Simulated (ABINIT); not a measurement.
LuH2:

```
Lu H
1.0
     0.00000    2.51650    2.51650
     2.51650    0.00000    2.51650
     2.51650    2.51650    0.00000
Lu H
1 2
Direct
  0.00000 0.00000 0.00000
  0.75000 0.75000 0.75000
  0.25000 0.25000 0.25000
```

Base run:

```yaml
Program: ABINIT 10.8.3 (patched build)
Functional: PW91
Potentials_or_basis: JTH PAW PBE v2.0
Cutoff: 680 eV
k_mesh: 9 × 9 × 9
Occupations: fermi-dirac, width 0.05 eV
Spin: no spin polarisation
```

Its results: band gap on the k mesh none (metal or under the smearing width); pressure -0.9 GPa.

**Question.** After a change of settings the same cell gave: band gap on the k mesh none (metal or under the smearing width); pressure 1.3 GPa. Which change was it?
A. functional from PW91 to HCTH407
B. functional from PW91 to PBEsol; k mesh from 9 × 9 × 9 to 12 × 12 × 12
C. functional from PW91 to PBEsol; potentials or basis from JTH PAW PBE v2.0 to PseudoDojo NC SR PBEsol v0.4 stringent; cutoff from 680 eV to 1361 eV
D. functional from PW91 to PBE; k mesh from 9 × 9 × 9 to 7 × 7 × 7

**Answer.** A.

Caveats: the PAW data sets were made with another functional, which shifts forces and pressure a little; spin-orbit coupling is left out, which moves the levels of the heavy elements.

Timing: 9 timed runs behind this (inputs of 3 atoms) took 60 s to 5.1 min of wall time each (median 3.1 min), on one thread of Arm Neoverse V1. Of these: PBE single point, 60 s; RPBE band structure, 3.1 min; PBEsol single point, 3.2 min; PBEsol band structure, 5.1 min. Each time covers all that its run computed. The hosts were shared, so the times are rough.
